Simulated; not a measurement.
**K$_{2}$NaYF$_{6}$: the gap against volume**

K$_{2}$NaYF$_{6}$, Fm-3m, a = 8.899 Å. The structure is a Materials Project entry; whether it is the stable form wasn't checked. The program: PBE, PAW, 420 eV, Γ-centred 6×6×6 mesh on 10 atoms, Gaussian smearing 0.02 eV; no spin polarisation. Shape and atoms are relaxed at each volume; x = ln(V/V0) with V0 = 17.621 Å³/atom. The gap is read at the mesh points alone.

```
      x gap y (eV)
-0.1278       6.839
-0.0943       6.685
-0.0619       6.543
-0.0305       6.408
 0.0000           ?
 0.0296       6.163
 0.0583       6.050
 0.0953       5.908
```

Task: Fit a straight line to the other rows, give the volume deformation potential of the gap and its pressure coefficient, and predict the missing gap. B0 = 34.4 GPa.

Result: Means x = -0.01876, y = 6.3709; Σ(Δx)² = 0.04088, ΣΔxΔy = -0.1702; the slope is their ratio. y = 6.2928 − 4.1635 x. The slope is the deformation potential a = dE_g/d ln V = -4.16 eV, and dE_g/dP = −a/B0 = 121 meV/GPa. At x = 0.0000 the fit asked for gives 6.293 eV. The run gave 6.282 eV, so the fit is 0.011 eV too high, within twice the rms miss on the fitted rows (0.009 eV).

Semilocal functionals give gaps under the measured ones; changes of the gap mostly carry over better.

Cost: 8 runs of about 5 core-minutes in all, on AMD EPYC (Zen 3) (shared hosts).